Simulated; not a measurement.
Crystal: InAs.

```
In As
1.0
     4.31140    0.00000    0.00000
    -2.15570    3.73378    0.00000
     0.00000    0.00000    7.08879
In As
2 2
Direct
  0.33333 0.66667 0.00059
  0.66667 0.33333 0.50059
  0.33333 0.66667 0.37491
  0.66667 0.33333 0.87491
```

Measurements of this composition are mostly on another form, of space group No. 216.

Base run:

| Item | Value |
| --- | --- |
| Program | unnamed code |
| Functional | PBEsol |
| Potentials or basis | built-in PAW |
| Cutoff | 420 eV (not typed: the program's choice for these potentials) |
| k mesh | 7 × 7 × 4 |
| Occupations | fermi-dirac, width 0.05 eV |
| Spin | spin-orbit coupling, no magnetisation |

Its results: pressure -0.7 GPa.

Question: The run is repeated on the same cell with these changes: functional from PBEsol to BPBE; spin from spin-orbit coupling, no magnetisation to no spin polarisation; potential files from those of the base run to others of the same set. What comes out?

Answer: Pressure 1.8 GPa.

Several settings changed at once, so the effect can't be laid on one alone.

Caveats: the PAW data sets come from PBE, with cores solved anew for the run's functional, which leaves a small shift of forces and pressure.

Wall times with 4 atoms in the input: BPBE band structure, 13 s; PBEsol band structure with spin-orbit coupling, 50 s. They ran on 2 threads of Intel Xeon Platinum 8581C (Emerald Rapids). The times give a sense of scale, and aren't a controlled comparison. The hosts were shared, so the times are rough. The program was a development build.
